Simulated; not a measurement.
# Which way does MgBr2 + CaCl2 ⇌ MgCl2 + CaBr2 run?

Plane-wave DFT with scalar-relativistic PAW potentials, cutoff 500 eV, Γ-centred meshes chosen by cell and gap, Gaussian smearing with energies taken to zero width. Every cell was relaxed (cell and atoms) in a run of its own, within the symmetry of its start. Functional: r2SCAN.

Total energies hold large constants for each element; a whole number of eV per atom of each element is taken off below, which cancels in a balanced reaction.

| compound | lowest structure computed | structures tried | V (Å³/atom) | gap on mesh (eV) | E (eV per formula unit, common shift removed) |
| --- | --- | --- | --- | --- | --- |
| MgBr2 | P-3m1 | 1 | 27.96 | 5.27 | -5.2710 |
| CaCl2 | Pnnm | 4 | 28.08 | 6.02 | -6.9276 |
| MgCl2 | P-3m1 | 4 | 23.29 | 6.46 | -5.9339 |
| CaBr2 | Pnnm | 2 | 33.03 | 5.17 | -6.3066 |

Task: Work out the reaction energy at 0 K.

Result: ΔE = E(MgCl2) + E(CaBr2) − E(MgBr2) − E(CaCl2) = -0.042 eV, or -4.1 kJ per mole of reaction (-7.0 meV/atom). The right side is lower: Mg takes Cl and Ca takes Br. Pauling's electronegativities (Ca 1.0, Mg 1.31; Br 2.96, Cl 3.16) would pair Ca with Cl, the most ionic bond; the result goes the other way, so matching of sizes, lattice energies or covalent bonding outweigh it. The smaller cation ends with the smaller anion, the pairing that gives the greater sum of ionic lattice energies, which go as 1/(r₊ + r₋). The margin is under 15 meV/atom, within the error of the functional, so another functional could turn the sign. All four are computed as solids; where they are solids at ordinary conditions entropy changes little. A lower structure that wasn't tried would shift the value, and mixed crystals may lie lower than either side. This functional puts MgCl2 lowest in P-3m1, which isn't its usual phase at room temperature.

The gap is read on a mesh, which can miss the band edges, so it can be too wide. Each cell of MgBr2, MgCl2 holds layers, and r2SCAN describes their binding at middle range but leaves out its long-range dispersion part.

Time and hardware: 4 timed runs behind this (r2SCAN cell relaxation; inputs of 3 to 6 atoms) took 24 s to 2.6 min of wall time each, on one thread of various Arm Neoverse processors (where recorded). Launch command of the longest: `dft run input.yaml --threads 1 --pin off --max-ram 2560MiB --backend cpu --events-out ev --progress --plain --runs-dir out`. Some hosts were shared, so the times are rough. The program was a development build.
